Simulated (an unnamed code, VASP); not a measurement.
Zr2HC in VASP and in the unnamed code

```
Zr H C
1.0
     3.34191    0.00000    0.00000
    -1.67096    2.89418    0.00000
     0.00000    0.00000    5.54708
Zr H C
2 1 1
Direct
  0.00000 0.00000 0.76577
  0.33333 0.66667 0.23473
  0.00000 0.00000 0.38768
  0.66667 0.33333 0.99582
```

The cell comes from a database or a generator and needn't be the stable form of this composition.

Alike in both runs: task single point; functional PBE; k mesh 8 × 8 × 4; occupations fermi-dirac, width 0.05 eV; no spin polarisation.

```csv
,VASP,unnamed code
version,VASP 6.6.1,unnamed code
potentials or method,"VASP PAW PBE potentials, release 64 (Zr_sv, H, C)","plane waves, PAW"
plane-wave cutoff (eV),520,520
valence electrons in the cell,29,29
```

```csv
,VASP,unnamed code,unnamed code less VASP
pressure (GPa),-1.7,-1.8,-0.12
largest component of the traceless stress (GPa),2.79,2.78,-0.008
```
